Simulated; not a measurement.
Size effect of resistivity from band structure

Plane-wave DFT, PBE, scalar-relativistic PAW potentials, cutoff 420 eV, no spin-orbit coupling; no spin polarisation. Relaxed crystals; Boltzmann transport at 300 K with one relaxation time τ for all states, on bands interpolated from the mesh shown (Fermi–Dirac smearing 0.15 eV in the self-consistent run).

| metal | k mesh | σ/τ xx, yy, zz (10²⁰ Ω⁻¹ m⁻¹ s⁻¹) | N(E_F) (states eV⁻¹ nm⁻³, both spins) |
| --- | --- | --- | --- |
| SnAu (P6_3/mmc) | 12×12×8 | 11.19, 11.19, 9.06 | 14.6 |
| TaRu (Pm-3m) | 14×14×14 | 7.86, 7.86, 7.86 | 114.2 |
| Mo (Im-3m) | 20×20×20 | 14.85, 14.85, 14.85 | 37.8 |
| Ti₃AlC₂ (P6_3/mmc) | 12×12×2 | 2.93, 2.93, 0.53 | 24.9 |

Problem. Get the Fermi velocity and ρλ of each, along its best-conducting axis, without knowing τ.

Solution. The trace of σ/τ is e²N(E_F)⟨v²⟩, which gives the root mean square velocity. With ρ = 1/((σ/τ)τ) and λ = vτ the time drops out: ρλ = v/(σ/τ).
| metal | v (10⁵ m/s) | ρλ (10⁻¹⁶ Ω m²) |
| --- | --- | --- |
| TaRu (Pm-3m) | 3.59 | 4.6 |
| Mo (Im-3m) | 8.58 | 5.8 |
| SnAu (P6_3/mmc) | 11.58 | 10.3 |
| Ti₃AlC₂ (P6_3/mmc) | 4.01 | 13.7 |

ρλ measures the inverse of the Fermi surface's area in k space (1/(ρλ) = e²S_F/(12π³ħ) for an isotropic metal), not the velocity: slow d electrons on a large surface can match fast s electrons. Copper's value in the literature is about 6.7×10⁻¹⁶ Ω m².

Problem. How much resistivity do surfaces and grain boundaries add in a square wire 6 nm wide, with diffuse surfaces, grains as wide as the wire and a reflection coefficient of 0.3?

Solution. In the common approximations to Fuchs–Sondheimer and Mayadas–Shatzkes, Δρ = ρλ [3(1 − p)/(4d) + 3R/(2D(1 − R))], with specularity p = 0, R = 0.3, and width d and grain size D both 6 nm, so Δρ = ρλ × 2.32×10⁸ m⁻¹: TaRu (Pm-3m) 10.6 μΩ cm, Mo (Im-3m) 13.4 μΩ cm, SnAu (P6_3/mmc) 24.0 μΩ cm, Ti₃AlC₂ (P6_3/mmc) 31.7 μΩ cm. The rise is smallest in TaRu (Pm-3m). The wire's resistivity is this plus the bulk value, which needs phonon and disorder scattering and wasn't computed, so a small ρλ is needed but not enough: a wire metal must also be stable, stay ordered and resist electromigration and oxidation. One τ for all states gives, as a rule, a lower ρλ than one λ would, by some tens of per cent where velocities vary over the Fermi surface, which flatters d metals against copper, and the values hang on the mesh; the best axis of an anisotropic metal needs oriented grains, and the mean velocity understates λ along it.

Spin-orbit coupling, left out, matters for the members with heavy elements.

Cost: about 120 core-minutes for the runs cited, on Intel Xeon 6975P-C (Granite Rapids), Arm Neoverse V1, Intel Xeon Platinum 8488C (Sapphire Rapids) and other processors (shared hosts).